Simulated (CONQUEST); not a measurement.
The system is PbSe (Clausthalite).

```
Pb Se
1.0
     4.32841    0.00000    0.00000
     0.00000    4.32841    0.00000
     0.00000    0.00000    6.12130
Pb Se
2 2
Direct
  0.00000 0.00000 0.00000
  0.50000 0.50000 0.50000
  0.00000 0.00000 0.50000
  0.50000 0.50000 0.00000
```

| Property | Result |
| --- | --- |
| Program | CONQUEST 1.3 |
| Task | single point |
| Functional | PBE |
| Potentials or basis | PseudoDojo NC PBE, DZP, grid cutoff 120 Ha |
| k mesh | 6 × 6 × 5 |
| Occupations | fermi-dirac, width 0.05 eV |
| Spin | no spin polarisation |

On this cell: pressure 2.9 GPa; largest force zero by symmetry; band gap on the k mesh not listed.

The same run follows on a disturbed copy (atoms moved at random, drawn with an rms of 0.05 Å):

```
Pb Se
1.0
     4.32841    0.00000    0.00000
     0.00000    4.32841    0.00000
     0.00000    0.00000    6.12130
Pb Se
2 2
Direct
  0.49669 0.50046 0.49729
  0.99669 0.00046 0.99729
  0.49424 0.50155 0.00154
  0.99424 0.00155 0.50154
```

Problem. What changes?

Solution. The energy moves by +0.4 meV/atom; pressure 2.9 GPa; largest force 0.052 eV/Å; band gap on the k mesh 0.81 eV.

Forces on the atoms (eV/Å):
```
Pb  -0.012  0.005  0.034
Pb  -0.012  0.005  0.034
Se   0.020 -0.011 -0.047
Se   0.020 -0.011 -0.047
```

The forces don't sum to zero, so they hold noise of the program's grid.

Caveats: the box holds several primitive cells, so bands are folded and the points are those of the box's own zone; the basis of atomic orbitals isn't converged, which shifts pressures, moduli and gaps; the run breaks the cell's symmetry a little (some runs); spin-orbit coupling is left out, which as a rule narrows the gap of such compounds by several tenths of an eV (some runs); an odd mesh through Γ misses points on the zone boundary, where band edges often lie (some runs).

Of two timed runs behind this (PBE single point), the shorter took 51 s of wall time and the longer 59 s, on one thread of Intel Xeon 6975P-C (Granite Rapids) or Intel Xeon Platinum 8488C (Sapphire Rapids). Launch command: `Conquest`. The hosts were shared, so the times are rough.
